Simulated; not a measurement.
Runs of the program on BaSi2. Symmetry: P-3m1, No. 164, trigonal system. The conventional cell has a = 4.062 Å, b = 4.062 Å, c = 5.409 Å, α = 90.00°, β = 90.00°, γ = 120.00°. Around Ba (site symmetry -3m) lie 6 Si at 3.33 Å. Si (site symmetry 3m) is surrounded by 3 Si at 2.45 Å. The cell is a database's computed one.

```csv
task,level,spin,cell,k mesh,cutoff (eV),smearing,points for each segment of the path,gap on the mesh (eV),pressure (GPa),largest force (eV/Å)
single point,PBE,off,as given,8 × 8 × 5,420,gaussian 0.017 eV,-,none,-0.3,0.09
single point,PBE,off,as given,8 × 8 × 5,420,gaussian 0.019 eV,-,none,-0.3,0.09
single point,PBE,off,as given,8 × 8 × 5,420,gaussian 0.016 eV,-,none,-0.3,0.09
single point,PBE,off,as given,8 × 8 × 5,420,gaussian 0.013 eV,-,none,-0.3,0.09
single point,PBE,off,as given,8 × 8 × 5,420,gaussian 0.028 eV,-,none,-0.3,0.09
band structure,r2SCAN,"SOC, no magnetisation",as given,6 × 6 × 4,500,fermi-dirac 0.05 eV,14,none,-0.5,(a)
single point,PBE,off,as given,8 × 8 × 5,420,gaussian 0.024 eV,-,none,-0.3,0.09
single point,PBE,off,as given,8 × 8 × 5,420,gaussian 0.025 eV,-,none,-0.3,0.09
single point,PBE,off,as given,8 × 8 × 5,420,gaussian 0.026 eV,-,none,-0.3,0.09
relaxation of cell and atoms,BLYP,off,relaxed,8 × 8 × 5,420,fermi-dirac 0.05 eV,-,none,0.0,-
single point,PBE,off,as given,8 × 8 × 5,420,gaussian 0.022 eV,-,none,-0.3,0.09
single point,PBE,off,as given,8 × 8 × 5,420,gaussian 0.014 eV,-,none,-0.3,0.09
```

Alike in all rows: potentials or basis built-in PAW.

**Question.** Estimate the missing entries.

**Answer.** (a) 0.08.

Caveats: the PAW data sets come from PBE, with cores solved anew for the run's functional, which leaves a small shift of forces and pressure (some runs); the plane-wave basis is chosen anew once the cell has moved, so the energies of steps on either side of that aren't comparable (some runs).

A k mesh can miss the band edges, and rows without SOC leave out spin-orbit coupling on Ba.

A gap of «none» marks a metal or a gap under the smearing width.

Wall times with 3 atoms in the input: PBE single point (10 runs), 0.47 to 0.67 s each; BLYP cell relaxation, 2.2 s; r2SCAN band structure with spin-orbit coupling, 16 s. They ran on 2 threads of AMD EPYC 9R45 (Zen 5). Launch command: `dft run input.yaml --threads 2 --pin off --max-ram 5632MiB --backend cpu --events-out ev --progress --plain --runs-dir out`. This isn't a like-for-like benchmark. The hosts were shared with other jobs. The program was a development build.
